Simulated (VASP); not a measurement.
**B4C: single point with PBE**

Crystal: B4C.

```xyz
15
Lattice="4.3775 -2.7970 0.0000 4.3775 2.7970 0.0000 -2.4314 0.0000 4.4221" Properties=species:S:1:pos:R:3 pbc="T T T"
B     4.0538    0.0000    0.7191
B     1.6957   -0.9007    2.2788
B     4.6489    0.9093    2.1903
B     1.6957    0.9007    2.2788
B     4.6489   -0.9093    2.1903
B     4.0786    0.0000    3.6228
B     2.2566    0.0000    0.8325
B     3.1320   -1.4231    1.3495
B     3.2048    1.4369    3.0993
B     3.1320    1.4231    1.3495
B     3.2048   -1.4369    3.0993
B     8.7236    0.0000    0.0488
C     2.3451    0.0000    3.6480
C     7.3800    0.0000    0.5222
C    -1.1245    0.0000    3.9641
```

The cell comes from a database or a generator and needn't be the stable form of this composition.

| Property | Result |
| --- | --- |
| Program | VASP 6.6.1 |
| Task | single point |
| Functional | PBE |
| Potentials or basis | VASP PAW PBE potentials, release 64 (B, C) |
| Cutoff | 520 eV |
| k mesh | 4 × 4 × 4 |
| Occupations | gaussian, width 0.1 eV |
| Spin | no spin polarisation |
| Dipole correction | no |
| Further INCAR settings | LREAL = Auto; ALGO = Fast; EDIFF = 1e-07; NBANDS = 37 |

```yaml
Pressure: 1.8 GPa
Largest_force: 0.310 eV/Å
Band_gap_on_the_k_mesh: 2.92 eV, indirect (least direct gap 3.12 eV)
```

Forces on the atoms (eV/Å):
```
B    0.019  0.000 -0.028
B   -0.020 -0.003  0.010
B    0.014 -0.005 -0.016
B   -0.020  0.003  0.010
B    0.014  0.005 -0.016
B   -0.009  0.000 -0.018
B    0.000  0.000  0.007
B    0.020  0.012  0.001
B   -0.009 -0.019  0.007
B    0.020 -0.012  0.001
B   -0.009  0.019  0.007
B    0.015  0.000  0.006
C   -0.031  0.000  0.020
C   -0.284  0.000  0.123
C    0.280  0.000 -0.113
```

Stress tensor (GPa, compression positive):
```
 2.52  0.00 -0.32
 0.00  1.41  0.00
-0.32  0.00  1.46
```

Levels at points of the mesh, in eV from the valence-band top:
| k point | band 20 | band 21 | band 22 | band 23 | band 24 | band 25 | band 26 | band 27 | band 28 | band 29 |
| --- | --- | --- | --- | --- | --- | --- | --- | --- | --- | --- |
| (0.00, 0.00, 0.00) | -1.56 | -1.02 | -0.96 | -0.71 | -0.19 | 5.00 | 5.28 | 5.36 | 5.81 | 6.22 |
| (0.50, 0.00, 0.00) | -2.27 | -2.06 | -1.64 | -1.00 | -0.64 | 2.96 | 3.41 | 4.19 | 6.37 | 6.86 |
| (0.50, 0.50, 0.00) | -2.54 | -2.35 | -1.57 | -1.18 | 0.00 | 3.34 | 4.02 | 4.51 | 4.87 | 5.57 |
| (0.00, 0.00, 0.50) | -2.14 | -1.67 | -1.36 | -1.21 | -0.19 | 2.92 | 3.92 | 4.21 | 5.59 | 5.76 |
| (0.50, 0.00, 0.50) | -2.22 | -2.11 | -1.37 | -0.64 | -0.33 | 3.30 | 4.14 | 4.58 | 4.78 | 5.42 |
| (0.50, 0.50, 0.50) | -1.57 | -1.20 | -1.03 | -0.96 | -0.47 | 2.97 | 3.49 | 4.20 | 4.25 | 4.94 |

Wall time 3.2 min on 1 thread of Intel(R) Xeon(R) Platinum 8488C (Sapphire Rapids), on a shared host, peak memory 0.25 GiB.

A k mesh can miss the band edges.
